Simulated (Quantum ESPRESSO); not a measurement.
TiSi under changes of volume

One of the cells (14.684 Å³/atom); the others are scaled copies at fixed shape and fractional positions:

```xyz
2
Lattice="3.7989 0.0000 0.0000 0.0000 1.8067 2.1395 0.0000 -1.8067 2.1395" Properties=species:S:1:pos:R:3 pbc="T T T"
Ti    0.0000    0.0000    0.1919
Si    1.8995    0.0000    2.3819
```

The cell comes from a database or a generator and needn't be the stable form of this composition.

- Program: Quantum ESPRESSO 7.5
- Functional: PBE
- Potentials or basis: SSSP 1.3 efficiency PBE
- Cutoff: 748 eV
- Density cutoff: 5987 eV
- k mesh: 7 × 10 × 10
- Occupations: fermi-dirac, width 0.05 eV
- Spin: no spin polarisation

```csv
volume (Å³/atom),energy over the lowest point (meV/atom),pressure (GPa),largest force (eV/Å)
13.803,24.34,9.4,0.064
14.097,10.28,5.9,0.058
14.391,?,?,?
14.684,0.00,-0.1,0.045
14.978,2.66,-2.7,0.038
15.272,9.87,-5.1,0.032
15.566,21.17,-7.2,0.026
```

Problem. What does the run at 14.391 Å³/atom give?

Solution. Energy over the lowest point 2.36 meV/atom; pressure 2.7 GPa; largest force 0.051 eV/Å.

Worked out: A Birch-Murnaghan fit of order 3 (a polynomial in V^(-2/3)) to the other rows has its minimum at 14.67 Å³/atom with B0 = V·E''(V) = 137 GPa and B' = 4.0 at fixed shape and positions, which overstates the stiffness. It gives 2.36 meV/atom at 14.391 Å³/atom, against the run's 2.36, and -dE/dV = 2.7 GPa, against 2.7.

Energies are extrapolated to zero smearing.

Time and hardware: 7 timed runs behind this (PBE single point; inputs of 2 atoms) took 33 to 36 s of wall time each (median 33 s), on one thread of Arm Neoverse V1. Launch command: `OMP_NUM_THREADS=1 pw.x -in pw.in > pw.out`. The hosts were shared with other jobs, which can slow a run.
